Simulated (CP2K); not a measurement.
Wanted: the native input for a CP2K 2026.2 run.

| Item | Value |
| --- | --- |
| Task | band structure |
| Functional | LDA |
| Potentials or basis | GTH_POTENTIALS Te GTH-PADE-q6, Pd GTH-PADE-q18; TZVP-MOLOPT-PBE-GTH basis |
| Density cutoff | 6803 eV |
| k mesh | 8 × 8 × 5 |
| Occupations | fermi-dirac, width 0.05 eV |
| Spin | no spin polarisation |
| SCF solver | diagonalisation with k points |
| Quickstep method | GPW |
| EPS_DEFAULT | 1.0E-9 |
| EPS_SCF | 1.0E-6 |
| MAX_SCF | 100 |
| SCF_GUESS | ATOMIC |
| k points reduced by the point group | yes |
| Mesh centred on Gamma | yes |
| CHOLESKY | OFF |
| EPS_EIGVAL | 1.0E-7 |
| MIXING METHOD | BROYDEN_MIXING |
| MIXING ALPHA | 0.4 |
| NBUFFER | 8 |
| NGRIDS | 5 |
| Basis sets | Te TZVP-MOLOPT-PBE-GTH-q6, Pd TZVP-MOLOPT-PBE-GTH-q18 |
| Potentials | Te GTH-PADE-q6 of GTH_POTENTIALS, Pd GTH-PADE-q18 of GTH_POTENTIALS |
| ADDED_MOS | [15] |
| Points a segment of the path (NPOINTS) | 6 |
| Bands added on the path | 6 |
| REL_CUTOFF (Ry) | 60 Ry |
| MIXING BETA (1/bohr) | 1.5 1/bohr |
| CUTOFF of the grids | 500 Ry |

Te2Pd (Merenskyite):

```xyz
3
Lattice="4.0365 0.0000 0.0000 -2.0183 3.4957 0.0000 0.0000 0.0000 5.1262" Properties=species:S:1:pos:R:3 pbc="T T T"
Te    2.0183    1.1652    3.8446
Te    0.0000    2.3305    1.2815
Pd    0.0000    0.0000    0.0000
```

These files were run (other wordings do the same):

te2pd_bands.inp

```
&GLOBAL
  PROJECT te2pd_bands
  RUN_TYPE ENERGY_FORCE
  PRINT_LEVEL LOW
&END GLOBAL
&FORCE_EVAL
  METHOD QS
  STRESS_TENSOR ANALYTICAL
  &DFT
    BASIS_SET_FILE_NAME BASIS_MOLOPT_UZH
    POTENTIAL_FILE_NAME GTH_POTENTIALS
    &MGRID
      CUTOFF 500
      REL_CUTOFF 60
      NGRIDS 5
    &END MGRID
    &QS
      METHOD GPW
      EPS_DEFAULT 1.0E-9
    &END QS
    &KPOINTS
      SCHEME MONKHORST-PACK 8 8 5
      GAMMA_CENTERED T
      SYMMETRY T
      SYMMETRY_BACKEND SPGLIB
    &END KPOINTS
    &SCF
      SCF_GUESS ATOMIC
      EPS_SCF 1.0E-6
      MAX_SCF 100
      ADDED_MOS 15
      CHOLESKY OFF
      EPS_EIGVAL 1.0E-7
      &DIAGONALIZATION ON
        ALGORITHM STANDARD
      &END DIAGONALIZATION
      &MIXING ON
        METHOD BROYDEN_MIXING
        ALPHA 0.4
        BETA 1.5
        NBUFFER 8
      &END MIXING
      &SMEAR ON
        METHOD FERMI_DIRAC
        ELECTRONIC_TEMPERATURE 580.23
      &END SMEAR
    &END SCF
    &XC
      &XC_FUNCTIONAL
        &LDA_X
        &END LDA_X
        &LDA_C_PW
        &END LDA_C_PW
      &END XC_FUNCTIONAL
    &END XC
    &PRINT
      &KPOINTS ON
      &END KPOINTS
      &MULLIKEN ON
      &END MULLIKEN
      &MO ON
        ENERGIES T
        OCCUPATION_NUMBERS T
        &EACH
          QS_SCF 0
        &END EACH
        ADD_LAST NUMERIC
      &END MO
      &LOWDIN ON
      &END LOWDIN
      &HIRSHFELD ON
        SHAPE_FUNCTION DENSITY
      &END HIRSHFELD
      &BAND_STRUCTURE
        FILE_NAME bands.bs
        ADDED_MOS 6
        &KPOINT_SET
          UNITS B_VECTOR
          NPOINTS 6
          SPECIAL_POINT GAMMA 0.00000000 0.00000000 0.00000000
          SPECIAL_POINT M 0.50000000 0.00000000 0.00000000
          SPECIAL_POINT K 0.33333333 0.33333333 0.00000000
          SPECIAL_POINT GAMMA 0.00000000 0.00000000 0.00000000
          SPECIAL_POINT A 0.00000000 0.00000000 0.50000000
          SPECIAL_POINT L 0.50000000 0.00000000 0.50000000
          SPECIAL_POINT H 0.33333333 0.33333333 0.50000000
          SPECIAL_POINT A 0.00000000 0.00000000 0.50000000
        &END KPOINT_SET
        &KPOINT_SET
          UNITS B_VECTOR
          NPOINTS 6
          SPECIAL_POINT L 0.50000000 0.00000000 0.50000000
          SPECIAL_POINT M 0.50000000 0.00000000 0.00000000
        &END KPOINT_SET
        &KPOINT_SET
          UNITS B_VECTOR
          NPOINTS 6
          SPECIAL_POINT K 0.33333333 0.33333333 0.00000000
          SPECIAL_POINT H 0.33333333 0.33333333 0.50000000
        &END KPOINT_SET
      &END BAND_STRUCTURE
    &END PRINT
  &END DFT
  &SUBSYS
    &CELL
      A 4.0365000000 0.0000000000 0.0000000000
      B -2.0182500000 3.4957115424 0.0000000000
      C 0.0000000000 0.0000000000 5.1262000000
      PERIODIC XYZ
    &END CELL
    &COORD
      Te  2.0182500002 1.1652371807 3.8446500000
      Te  -0.0000000002 2.3304743617 1.2815500000
      Pd  0.0000000000 0.0000000000 0.0000000000
    &END COORD
    &KIND Te
      BASIS_SET TZVP-MOLOPT-PBE-GTH-q6
      POTENTIAL GTH-PADE-q6
    &END KIND
    &KIND Pd
      BASIS_SET TZVP-MOLOPT-PBE-GTH-q18
      POTENTIAL GTH-PADE-q18
    &END KIND
    &PRINT
      &ATOMIC_COORDINATES ON
      &END ATOMIC_COORDINATES
      &CELL ON
      &END CELL
    &END PRINT
  &END SUBSYS
  &PRINT
    &FORCES ON
    &END FORCES
    &STRESS_TENSOR ON
    &END STRESS_TENSOR
  &END PRINT
&END FORCE_EVAL
```

Potentials or basis: GTH_POTENTIALS Te GTH-PADE-q6, Pd GTH-PADE-q18; TZVP-MOLOPT-PBE-GTH basis.

Command:

```bash
$ OMP_NUM_THREADS=2 cp2k.psmp -i te2pd_bands.inp -o te2pd_bands.out
```

It gave:

```yaml
Pressure: 1.9 GPa
Largest_force: 0.734 eV/Å
Band_gap_on_the_k_mesh: none (metal or under the smearing width)
Mulliken_charges: Te +0.59; Pd -1.17 e
Hirshfeld_charges: Te -0.09; Pd +0.18 e
```

Caveat: Mulliken charges move with the basis; spin-orbit coupling is left out, which moves the levels of the heavy elements; the cell's inner coordinates are idealised or old, which leaves forces on the atoms; the basis of atomic orbitals isn't converged, which shifts pressures, moduli and gaps.

Run time: 19 s on 2 threads of Arm Neoverse V2, with other jobs on the host, peak memory 0.37 GiB.
